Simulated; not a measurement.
## What DFT gives for YbNi5

```yaml
crystal:
  lattice:
    - [4.79459, 0.00000, 0.00000]
    - [-2.39730, 4.15225, 0.00000]
    - [0.00000, 0.00000, 3.91916]
  atoms:
    - { symbol: Ni, position: [0.50000, 0.00000, 0.50000] }
    - { symbol: Ni, position: [0.50000, 0.50000, 0.50000] }
    - { symbol: Ni, position: [0.00000, 0.50000, 0.50000] }
    - { symbol: Yb, position: [0.00000, 0.00000, 0.00000] }
    - { symbol: Ni, position: [0.33330, 0.66670, 0.00000] }
    - { symbol: Ni, position: [0.66660, 0.33330, 0.00000] }
```

Method: r2SCAN, collinear spin; PAW, plane waves to 500 eV, 6×6×6 Γ-centred mesh, fermi-dirac occupations (width 0.1 eV), atoms fixed.

Magnetic state (reached from a saved solution, and it need not be the lowest): Ni1 down, Ni2 down, Ni3 down, Yb4 down, Ni5 down, Ni6 down.

**Question.** What does the stress say?

**Answer.** The pressure is 1.6 GPa (compression positive), so with the atoms held at these fractions the cell would first expand. The principal stresses -0.2, 2.5, 2.6 GPa differ, so its shape would change too.

**Question.** Is there a gap?

**Answer.** It is a metal, with about 7.2 states/eV a cell as the mean within 0.25 eV of the Fermi level, mostly Ni d (59 %) and Yb f (28 %).

**Question.** Give the Bader charges.

**Answer.** Bader charges in e: Yb +1.50, Ni -0.30. In the mean Yb gives up most and Ni takes most.

**Question.** Give the spin moments.

**Answer.** Ni1 -0.50, Ni2 -0.50, Ni3 -0.50, Yb4 -0.41, Ni5 -0.42, Ni6 -0.42 μB of spin moment in Bader basins; net size 2.75 μB a cell.

**Question.** Are the atoms at rest?

**Answer.** Nearly at rest: the largest force is 0.016 eV/Å.

Origin: a database entry at a rescaled volume. Caveats: f shells without a U or exact exchange are poorly placed.

Cost: the run behind this (6 atoms in its input) needed 3.5 min of wall time on one thread (processor not recorded). The program was a development build.
